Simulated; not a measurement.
Density of states of SiRu (Pm-3m, a = 2.913 Å, b = 2.913 Å, c = 2.913 Å, α = 90.00°, β = 90.00°, γ = 90.00°), in states per eV and primitive cell, averaged over bins of 0.4 eV. Computed with an electronic-structure code, DFT r2SCAN, scalar-relativistic, plane waves, PAW.

Settings: cutoff 500 eV, Γ-centred mesh 14×14×14 on the computed 2-atom cell, Gaussian smearing of 0.10 eV; no spin polarisation.

The cell is relaxed at this level. The states (both spins) are summed by tetrahedra on a 21×21×21 mesh at the self-consistent density. Energies are bin centres; the table starts no lower than −8 eV and ends at 6 eV, or lower where the solved bands end.

It is a metal at this level.

```
E − E_F (eV) total Ru 4d Si 3p Si 3s Ru 5s
       -7.85   0.27   0.08   0.14   0.02   0.03
       -7.45   0.59   0.25   0.27   0.03   0.03
       -7.05   1.01   0.44   0.47   0.03   0.05
       -6.65   1.56   0.71   0.71   0.04   0.07
       -6.25   1.19   0.60   0.49   0.03   0.04
       -5.85   0.98   0.55   0.37   0.03   0.01
       -5.45   1.39   0.95   0.39   0.01   0.00
       -5.05   1.67   1.06   0.57   0.00   0.00
       -4.65   0.94   0.64   0.27   0.00   0.00
       -4.25   0.38   0.31   0.05   0.00   0.01
       -3.85   1.58   1.37   0.15   0.01   0.04
       -3.45   2.22   1.91   0.21   0.01   0.05
       -3.05   2.25   1.83   0.31   0.02   0.06
       -2.65   2.04   1.68   0.24   0.02   0.06
       -2.25   2.39   2.07   0.19   0.03   0.03
       -1.85   1.66   1.37   0.16   0.04   0.03
       -1.45   1.21   1.01   0.12   0.03   0.01
       -1.05   0.83   0.64   0.10   0.04   0.01
       -0.65   0.34   0.17   0.08   0.05   0.01
       -0.25   0.22   0.12   0.04   0.04   0.01
        0.15   0.24   0.10   0.05   0.05   0.01
        0.55   0.52   0.33   0.08   0.07   0.01
        0.95   2.25   1.54   0.51   0.12   0.04
        1.35   1.30   0.73   0.39   0.12   0.03
        1.75   0.80   0.34   0.29   0.10   0.01
        2.15   0.60   0.21   0.24   0.10   0.01
        2.55   0.47   0.14   0.18   0.11   0.00
        2.95   0.55   0.14   0.21   0.15   0.01
        3.35   0.99   0.27   0.29   0.33   0.04
        3.75   0.85   0.22   0.27   0.26   0.04
        4.15   0.70   0.16   0.28   0.15   0.03
        4.55   0.83   0.18   0.31   0.10   0.13
        4.95   1.00   0.19   0.36   0.07   0.22
        5.35   1.13   0.19   0.43   0.05   0.19
        5.75   1.00   0.15   0.42   0.02   0.14
```

The columns after the total are the Löwdin projections on the occupied valence shells of the potentials. The rest of the total lies in shells that are empty in the free atom, which aren't projected, and between the atoms.

Whether SiRu exists in this form wasn't checked.

Cost: 1 run of about 0.37 core-minutes, on Intel Xeon Platinum 8488C (Sapphire Rapids) (shared hosts).